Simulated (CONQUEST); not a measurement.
Crystal: ZrGeS.

```
Zr Ge S
1.0
     3.62600    0.00000    0.00000
     0.00000    3.62600    0.00000
     0.00000    0.00000    8.01900
Zr Ge S
2 2 2
Direct
  0.00128 0.49996 0.28075
  0.49571 0.00004 0.72654
  0.49627 0.49761 0.00347
  0.01601 0.99691 0.99728
  0.00390 0.50367 0.61634
  0.49092 0.00351 0.37520
```

The cell isn't the ideal one: atoms moved at random, drawn with an rms of 0.05 Å.

Base run:

| Item | Value |
| --- | --- |
| Program | CONQUEST 1.3 |
| Functional | PBE |
| Potentials or basis | PseudoDojo NC PBE, DZP, multi-site functions of range 8 bohr, grid cutoff 120 Ha |
| k mesh | 7 × 7 × 4 |
| Occupations | fermi-dirac, width 0.05 eV |
| Spin | no spin polarisation |

Its results: band gap on the k mesh none (metal or under the smearing width); pressure 6.5 GPa; largest force 0.773 eV/Å.

Question: The run is repeated on the same cell with these changes: potentials or basis from PseudoDojo NC PBE, DZP, multi-site functions of range 8 bohr, grid cutoff 120 Ha to PseudoDojo NC PBE, DZP, multi-site functions of range 6.5 bohr, grid cutoff 120 Ha. What comes out?

Answer: Band gap on the k mesh none (metal or under the smearing width); pressure 7.4 GPa; largest force 1.098 eV/Å.

Caveats: multi-site functions contract the basis, which raises the energy a little and makes forces and stress less exact; the basis of atomic orbitals isn't converged, which shifts pressures, moduli and gaps.

Cost: of two timed runs behind this (PBE single point), the shorter needed 1.9 min of wall time and the longer 2.2 min, on one thread of AMD EPYC 9R45 (Zen 5). Launch command: `OMP_NUM_THREADS=1 Conquest`. The hosts were shared, so the times are rough.
